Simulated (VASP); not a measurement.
The system is TiZn3.

```
Zn Ti
1.0
     3.88083    0.00000    0.00000
     0.00000    3.88083    0.00000
     0.00000    0.00000    3.88083
Zn Ti
3 1
Direct
  0.50000 0.00000 0.50000
  0.50000 0.50000 0.00000
  0.00000 0.50000 0.50000
  0.00000 0.00000 0.00000
```

The cell comes from a database or a generator and needn't be the stable form of this composition.

```yaml
Program: VASP 6.6.1
Task: relaxation of cell and atoms
Functional: PBE
Potentials_or_basis: VASP PAW PBE potentials, release 64 (Zn, Ti_sv)
Cutoff: 600 eV
k_mesh: 5 × 5 × 5
Occupations: fermi-dirac, width 0.05 eV
Spin: no spin polarisation
```

At the start: pressure 3.7 GPa; volume 14.61 Å³/atom.

Question: Where does the relaxation end?

Answer: Over 3 steps the energy falls by 5.7 meV/atom and the volume is 15.13 Å³/atom (+3.5 %); space group Pm-3m (No. 221, to 0.05 Å).

The path:
```
step  energy change (eV)  largest force (eV/Å)  pressure (GPa)  volume (Å³)
   1              0.0000                0.0000            3.68        58.45
   2             -0.0195                0.0000           -1.31        61.33
   3             -0.0230                0.0000           -0.01        60.50
```

Final structure:
```
Zn Ti
1.0
     3.92580    0.00000    0.00000
     0.00000    3.92580    0.00000
     0.00000    0.00000    3.92580
Zn Ti
3 1
Direct
  0.50000 0.00000 0.50000
  0.50000 0.50000 0.00000
  0.00000 0.50000 0.50000
  0.00000 0.00000 0.00000
```

Run time: the PBE cell relaxation behind this (4 atoms in its input) took 30 s of wall time on one MPI rank of Intel Xeon Platinum 8488C (Sapphire Rapids). Launch command: `mpirun -np 1 vasp_std > vasp.out`. The host was shared with other jobs.
